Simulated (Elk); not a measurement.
Here is an Elk 11.2.3 (patched build) calculation.

File run.py:

```python
from ase import Atoms
from dftd3.ase import DFTD3
from dftd4.ase import DFTD4
from ase.calculators.elk import ELK, ElkProfile

atoms = Atoms(['Ta'],
              cell=[[-1.6512800000, 1.6512800000, 1.6512800000],
                    [1.6512800000, -1.6512800000, 1.6512800000],
                    [1.6512800000, 1.6512800000, -1.6512800000]],
              scaled_positions=[[0.0000000000, 0.0000000000, 0.0000000000]],
              pbc=True)
params = {
    'tasks': [[0]],
    'xctype': 20,
    'ngridk': [11, 11, 11],
    'rgkmax': 10.0,
    'gmaxvr': 20.0,
    'lmaxapw': 10,
    'lmaxo': 8,
    'nrmtscf': 1.5,
    'nxlo': 2,
    'lorbcnd': True,
    'nempty': 8,
    'epspot': 1e-06,
    'epsengy': 1e-05,
    'maxscl': 120,
    'stype': 3,
    'swidth': 0.001837466,
    'tforce': True,
}
atoms.calc = ELK(profile=ElkProfile(command="elk", sppath="./"), directory=".", **params)
print("forces (eV/A)")
print(atoms.get_forces().round(5))
print("energy (eV)", atoms.get_potential_energy())
for name, calc in [('D3', DFTD3(method='pbe', damping='d3zero')), ('D3(BJ)', DFTD3(method='pbe', damping='d3bj')), ('D4', DFTD4(method='pbe'))]:
    copy = atoms.copy()
    copy.calc = calc
    print("dispersion", name, "energy (eV)", copy.get_potential_energy())
print("Fermi level (eV)", atoms.calc.get_fermi_level())
```

Potentials or basis: APW+lo converged.

Run with:

```sh
$ OMP_NUM_THREADS=2 python run.py
```

Question: Predict the equilibrium volume.

Answer: 17.99 Å³/atom.

Question: Estimate the bulk modulus.

Answer: 201 GPa.

Question: Estimate the pressure derivative of the bulk modulus.

Answer: 4.4 (rough: it moves with the points fitted).

Energy against volume, from the lowest point:
```csv
volume (Å³/atom),energy (meV/atom)
16.930,43.25
17.290,18.00
17.650,4.01
18.010,0.00
18.371,4.91
18.731,17.85
19.091,38.19
```

Spin-orbit coupling is left out, which matters for the levels of Ta.

**Experimental background.**

“Refinement of the equation of state of tantalum”, 2004, arxiv:cond-mat/0403080 quotes, for a bulk crystal of Ta: bulk modulus 194 GPa.

A measured bulk modulus of Ta is 194 GPa (quoted in “Refinement of the equation of state of tantalum”, 2004, arxiv:cond-mat/0403080); the calculated 201 GPa misses it by +3.5 %. The fit is for a static lattice scaled at fixed shape and fixed fractional positions.

The PBE+D4 equation of state behind this took 2.5 min of wall time on 2 threads of Arm Neoverse V1. The host was shared with other jobs.
